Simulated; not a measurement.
## Strain response of Ti

Theory: DFT r2SCAN, scalar-relativistic, plane waves, PAW. (500 eV cutoff, 18×18×12 k-mesh, Gaussian smearing of 0.10 eV, no spin polarisation)

The relaxed crystal:

```yaml
crystal:
  lattice:
    - [2.05515, 2.05515, 0.00000]
    - [-2.05515, 2.05515, 0.00000]
    - [0.00000, 0.00000, 4.11030]
  atoms:
    - { symbol: Ti, position: [0.00000, 0.00000, 0.00000] }
    - { symbol: Ti, position: [0.50000, 0.50000, 0.50000] }
```

Deformation: biaxial strain in the a-b plane, with the length and tilt of c and the atoms relaxed, all within the symmetry that the strain leaves. Energies are extrapolated to zero smearing.

```
strain (%)  ΔE (meV/atom) a (Å) b (Å) c (Å)
      -6.0           32.6  2.732  2.732  4.498
      -4.0           14.9  2.790  2.790  4.370
      -2.0            4.2  2.848  2.848  4.236
      +0.0            0.0  2.906  2.906  4.110
      +2.0            4.2  2.965  2.965  3.990
      +4.0           15.0  3.023  3.023  3.868
      +6.0           30.6  3.081  3.081  3.741
```

**Question.** Does one stiffness describe the whole range?

**Answer.** No: the innermost pair of points gives (1/V) d²E/dε² = 192 GPa and a cubic fit over all points 160 GPa, so terms beyond the third order count over this range.

**Question.** How does the free axis c answer a small strain?

**Answer.** Between the innermost points its strain is -1.49 times the applied one.

This fcc form isn't the element's structure at ambient conditions.

Cost: 7 runs of about 7.9 core-minutes in all, on Intel Xeon 6975P-C (Granite Rapids) (shared hosts).